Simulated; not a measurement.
Crystal: YbAs.

```
Yb As
1.0
     0.00000    2.84900    2.84900
     2.84900    0.00000    2.84900
     2.84900    2.84900    0.00000
Yb As
1 1
Direct
  0.00000 0.00000 0.00000
  0.50000 0.50000 0.50000
```

Program: an electronic-structure code. Alike in all runs: task band structure; cell as given; smearing fermi-dirac 0.05 eV; basis error allowed 0.001 eV/atom.

Q: Order these runs on this cell by their pressure, lowest first.
A. level PBEsol; potentials or basis all-electron LAPW, relativistic spinors; spin non-collinear, ferromagnetic start, SOC; k mesh 6 × 6 × 6; cutoff (eV) 269
B. level LDA; potentials or basis all-electron LAPW, scalar-relativistic; spin collinear, ferromagnetic start; k mesh 8 × 8 × 8; cutoff (eV) 269
C. level revPBE; potentials or basis all-electron LAPW, scalar-relativistic; spin collinear, ferromagnetic start; k mesh 8 × 8 × 8; cutoff (eV) 270

A: B (-2.6 GPa), A (-0.5 GPa), C (5.5 GPa).

Caveats: an open f shell can end in a state above the lowest; the starting moments weren't kept; the k mesh is thin for a metal, which can move the energy by tens of meV per atom (some runs); the magnetic state may not be the lowest (some runs).

Runs at the PBE level aren't shown here.

Wall time of the runs with 2 atoms in the input: LDA band structure, 39 s; revPBE band structure, 45 s; PBEsol band structure with spin-orbit coupling, 4.9 min. They ran on 2 threads of Arm Neoverse V1. Each time covers all that its run computed. The hosts were shared, so the times are rough. The program was a development build.
